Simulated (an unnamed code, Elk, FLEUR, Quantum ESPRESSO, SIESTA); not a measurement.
## NaF: programs and potentials compared

```xyz
2
Lattice="0.0000 2.3200 2.3200 2.3200 0.0000 2.3200 2.3200 2.3200 0.0000" Properties=species:S:1:pos:R:3 pbc="T T T"
Na    0.0000    0.0000    0.0000
F     2.3200    2.3200    2.3200
```

Alike in all runs: task band structure; functional LDA; k mesh 10 × 10 × 10; occupations fermi-dirac, width 0.05 eV; no spin polarisation; no spin-orbit coupling. LDA stands for any of its common fits. Pressure is positive in compression and, in plane waves, holds the error of the finite cutoff. Gaps are the smaller of the mesh's and the band path's.

```csv
program and potentials,plane-wave cutoff (eV),notes,band gap (eV),pressure (GPa)
"Elk, all-electron APW+lo",-,-,5.94,-
"Quantum ESPRESSO, PseudoDojo 0.4.1 SR LDA standard",1197,-,5.97,-4.48
"unnamed code, all-electron LAPW, scalar-relativistic",-,-,5.94,-4.44
"SIESTA, files PseudoDojo sr-lda-0.4.1-standard, DZP (energy shift 0.003 Ry; two zetas on semicore shells)",-,atomic basis,5.87,-4.97
"FLEUR, all-electron, FLAPW",-,-,5.95,-
```

The band gap spans 5.87 (SIESTA, files PseudoDojo sr-lda-0.4.1-standard, DZP (energy shift 0.003 Ry; two zetas on semicore shells)) to 5.97 eV (Quantum ESPRESSO, PseudoDojo 0.4.1 SR LDA standard), with all-electron results at 5.94 to 5.95. The pressure spans -4.97 (SIESTA, files PseudoDojo sr-lda-0.4.1-standard, DZP (energy shift 0.003 Ry; two zetas on semicore shells)) to -4.44 GPa (unnamed code, all-electron LAPW, scalar-relativistic), with all-electron results at -4.44. Rows in atomic bases carry the error of their basis and grid, which can be large.

The functional is the same throughout but for its coding, so the spread measures potentials, basis and numerics; runs on potential files found faulty are left out.

Wall time with 2 atoms in the input: LDA band structure in the unnamed code, 6.5 s on one thread. The hosts were shared, so the times are rough. The unnamed code was a development build. The version of Quantum ESPRESSO was 7.5.
